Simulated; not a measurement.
The system is EuGa4.

```xyz
5
Lattice="-2.2100 2.2100 5.3600 2.2100 -2.2100 5.3600 2.2100 2.2100 -5.3600" Properties=species:S:1:pos:R:3 pbc="T T T"
Eu    0.0000    0.0000    0.0000
Ga    0.0000    0.0000    6.6464
Ga    0.0000    0.0000    4.0736
Ga    2.2100    0.0000    2.6800
Ga    0.0000    2.2100    2.6800
```

Base run:

```yaml
Program: an electronic-structure code
Functional: r2SCAN
Potentials_or_basis: built-in PAW
Cutoff: "500 eV (not typed: the program's choice for these potentials)"
k_mesh: 9 × 9 × 9
Occupations: fermi-dirac, width 0.05 eV
Spin: collinear spin, ferromagnetic start
Starting_moments: "[7.0, 0.0, 0.0, 0.0, 0.0] μB"
```

Its results: band gap on the k mesh none (metal or under the smearing width); pressure -2.0 GPa; net moment 6.91 μB per cell; site moments Eu +6.87; Ga -0.02 μB; largest force 0.368 eV/Å.

**Question.** The run is repeated on the same cell with these changes: functional from r2SCAN to PBEsol; cutoff from 500 eV (not typed: the program's choice for these potentials) to 420 eV (not typed: the program's choice for these potentials). What comes out?

**Answer.** Band gap on the k mesh none (metal or under the smearing width); pressure -3.5 GPa; net moment 6.87 μB per cell; site moments Eu +6.80; Ga -0.02 μB; largest force 0.370 eV/Å.

Caveats: spin-orbit coupling is left out, which moves the levels of the heavy elements; without U or exact exchange the f levels are misplaced, which can close gaps and shift moments and volumes; the PAW data sets come from PBE, with cores solved anew for the run's functional, which leaves a small shift of forces and pressure; the magnetic or orbital state may not be the lowest (some runs).

Wall-clock times with 5 atoms in the input: PBEsol single point, 43 s on 2 threads of Arm Neoverse V2; r2SCAN band structure, 91 s on 2 threads of Intel Xeon Platinum 8488C (Sapphire Rapids). Launch command: `dft run input.yaml --threads 2 --pin off --max-ram 5632MiB --backend cpu --events-out ev --progress --plain --runs-dir out`. This isn't a like-for-like benchmark. The hosts were shared, so the times are rough. The program was a development build.
